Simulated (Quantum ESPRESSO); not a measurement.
CeH2:

```
Ce H
1.0
     0.00000    2.79500    2.79500
     2.79500    0.00000    2.79500
     2.79500    2.79500    0.00000
Ce H
1 2
Direct
  0.00000 0.00000 0.00000
  0.75000 0.75000 0.75000
  0.25000 0.25000 0.25000
```

A run of Quantum ESPRESSO 7.5 on this cell left the log below. Logs are shortened: lines on timing, memory, paths and dates and some standing lists are left out, and cuts for length are marked.

```text
This program is part of the open-source Quantum ESPRESSO suite
     for quantum simulation of materials; please cite
         "P. Giannozzi et al., J. Phys.:Condens. Matter 21 395502 (2009);
         "P. Giannozzi et al., J. Phys.:Condens. Matter 29 465901 (2017);
         "P. Giannozzi et al., J. Chem. Phys. 152 154105 (2020);
     in publications or presentations arising from this work. More details at

     file Ce.paw.z_12.atompaw.wentzcovitch.v1.2.upf: wavefunction(s)  6S 0P 5D 0D 4F 0F renormalized
     Message from routine setup:
     using ibrav=0 with symmetry is DISCOURAGED, use correct ibrav instead

     G-vector sticks info
     --------------------
     sticks:   dense  smooth     PW     G-vecs:    dense   smooth      PW
     Sum        1843     925    283                52345    18499    3119

     Using Slab Decomposition

     bravais-lattice index     =            0
     lattice parameter (alat)  =       7.4696  a.u.
     unit-cell volume          =     294.6945 (a.u.)^3
     number of atoms/cell      =            3
     number of atomic types    =            2
     number of electrons       =        14.00
     number of Kohn-Sham states=           16
     kinetic-energy cutoff     =      60.0000  Ry
     charge density cutoff     =     480.0000  Ry
     scf convergence threshold =      6.0E-10
     mixing beta               =       0.3000
     number of iterations used =            8  plain     mixing
     Exchange-correlation= PBE
                           (   1   4   3   4   0   0   0)

     celldm(1)=   7.469571  celldm(2)=   0.000000  celldm(3)=   0.000000
     celldm(4)=   0.000000  celldm(5)=   0.000000  celldm(6)=   0.000000

     crystal axes: (cart. coord. in units of alat)
               a(1) = (   0.000000   0.707107   0.707107 )
               a(2) = (   0.707107   0.000000   0.707107 )
               a(3) = (   0.707107   0.707107   0.000000 )

     reciprocal axes: (cart. coord. in units 2 pi/alat)
               b(1) = ( -0.707107  0.707107  0.707107 )
               b(2) = (  0.707107 -0.707107  0.707107 )
               b(3) = (  0.707107  0.707107 -0.707107 )

     PseudoPot. # 1 for Ce read from file:
     Ce.paw.z_12.atompaw.wentzcovitch.v1.2.upf
     Pseudo is Projector augmented-wave + core cor, Zval = 12.0
     Generated using ATOMPAW code
     Shape of augmentation charge: BESSEL
[... 265 lines left out ...]

     End of self-consistent calculation

 ------ SPIN UP ------------

          k = 0.0000 0.0000 0.0000 (  2277 PWs)   bands (ev):

   -25.4377  -7.7944  -7.7944  -7.7944   2.9628   7.0422   9.6879   9.6879
     9.6879   9.8312   9.8312   9.8312  10.4444  10.4444  10.4444  11.3330
[... 128 lines left out ...]
   -25.3328  -8.4015  -8.2968  -7.9908   5.4573   5.6786   8.9851   9.4632
     9.5729   9.6079   9.9200   9.9217   9.9576  10.0287  11.9862  13.3765

          k =-0.7071 0.1768-0.0000 (  2312 PWs)   bands (ev):

   -25.3246  -8.5486  -8.1516  -8.0687   4.9548   6.4081   8.1795   9.5413
     9.5815   9.5816   9.8956   9.8978   9.9320  10.0678  13.0623  14.4908

          k =-0.7071 0.3536 0.0000 (  2328 PWs)   bands (ev):

   -25.3245  -8.3561  -8.3561  -8.0745   5.6622   5.6622   8.7477   9.4109
     9.5787   9.5787   9.9314   9.9468   9.9564   9.9564  11.9420  14.4970

 ------ SPIN DOWN ----------

          k = 0.0000 0.0000 0.0000 (  2277 PWs)   bands (ev):

   -25.0191  -7.4569  -7.4569  -7.4569   3.0723   7.0966  10.1700  10.1700
    10.1700  10.5823  10.5823  10.5823  10.6274  10.6274  10.6274  11.6171
[... 128 lines left out ...]
   -24.9106  -8.0820  -7.9749  -7.6579   5.5245   5.7365   9.2861  10.1302
    10.2785  10.3008  10.3115  10.4231  10.4338  10.5017  12.2890  13.6005

          k =-0.7071 0.1768-0.0000 (  2312 PWs)   bands (ev):

   -24.9021  -8.2354  -7.8237  -7.7373   5.0047   6.4786   8.4506  10.2274
    10.2903  10.2981  10.3055  10.3914  10.3991  10.5579  13.3460  14.7025

          k =-0.7071 0.3536 0.0000 (  2328 PWs)   bands (ev):

   -24.9020  -8.0361  -8.0361  -7.7432   5.7221   5.7221   9.0342  10.0540
    10.2897  10.2968  10.2968  10.4311  10.4516  10.4516  12.2718  14.7090

     the Fermi energy is     9.5155 ev

!    total energy              =    -484.48596875 Ry
     estimated scf accuracy    <          2.6E-10 Ry
     smearing contrib. (-TS)   =      -0.00591983 Ry
     internal energy E=F+TS    =    -484.48004891 Ry

     The total energy is F=E-TS. E is the sum of the following terms:
     one-electron contribution =      -9.27254786 Ry
     hartree contribution      =      12.02911796 Ry
     xc contribution           =     -15.14245388 Ry
     ewald contribution        =     -67.21802572 Ry
     one-center paw contrib.   =    -404.87613943 Ry

     total magnetization       =     0.98 Bohr mag/cell
     absolute magnetization    =     1.00 Bohr mag/cell

     convergence has been achieved in  15 iterations

     negative rho (up, down):  0.000E+00 1.407E-03

     Forces acting on atoms (cartesian axes, Ry/au):

     atom    1 type  1   force =    -0.00000000   -0.00000000    0.00000000
     atom    2 type  2   force =    -0.00000000   -0.00000000    0.00000000
     atom    3 type  2   force =     0.00000000    0.00000000   -0.00000000

     Total force =     0.000000     Total SCF correction =     0.000000

     Computing stress (Cartesian axis) and pressure

     negative rho (up, down):  0.000E+00 1.407E-03
          total   stress  (Ry/bohr**3)                   (kbar)     P=      -33.20
  -0.00022572  -0.00000000  -0.00000000          -33.20       -0.00       -0.00
  -0.00000000  -0.00022572  -0.00000000           -0.00      -33.20       -0.00
  -0.00000000  -0.00000000  -0.00022572           -0.00       -0.00      -33.20

=------------------------------------------------------------------------------=
   JOB DONE.
=------------------------------------------------------------------------------=
```

**Question.** What input gives this log?

**Answer.** Single point with PBE, collinear spin, ferromagnetic start. The files as run (others can give the same):

pw.in
```
&CONTROL
  calculation = 'scf'
  prefix = 'pwscf'
  outdir = './tmp'
  pseudo_dir = './pseudo'
  tprnfor = .true.
  tstress = .true.
  disk_io = 'nowf'
/
&SYSTEM
  ibrav = 0
  nat = 3
  ntyp = 2
  ecutwfc = 60
  ecutrho = 480
  nbnd = 16
  occupations = 'smearing'
  smearing = 'fd'
  degauss = 0.00367493
  nspin = 2
  starting_magnetization(1) = 0.0833
  starting_magnetization(2) = 0
/
&ELECTRONS
  conv_thr = 6d-10
  electron_maxstep = 120
  mixing_beta = 0.3
/
ATOMIC_SPECIES
Ce   140.1160 Ce.paw.z_12.atompaw.wentzcovitch.v1.2.upf
H      1.0080 H.pbe-rrkjus_psl.1.0.0.UPF
CELL_PARAMETERS angstrom
   0.0000000000    2.7950000000    2.7950000000
   2.7950000000    0.0000000000    2.7950000000
   2.7950000000    2.7950000000    0.0000000000
ATOMIC_POSITIONS crystal
Ce     0.0000000000    0.0000000000    0.0000000000
H      0.7500000000    0.7500000000    0.7500000000
H      0.2500000000    0.2500000000    0.2500000000
K_POINTS automatic
8 8 8 0 0 0
```

Potentials or basis: SSSP 1.3 efficiency PBE.
The run is started by
```bash
$ OMP_NUM_THREADS=1 pw.x -in pw.in > pw.out
```

Caveat: the magnetic or orbital state may not be the lowest.

Time and hardware: the PBE single point behind this (3 atoms in its input) took 2 min (wall time) on one thread of Arm Neoverse V1. The host was shared, so the time is rough.
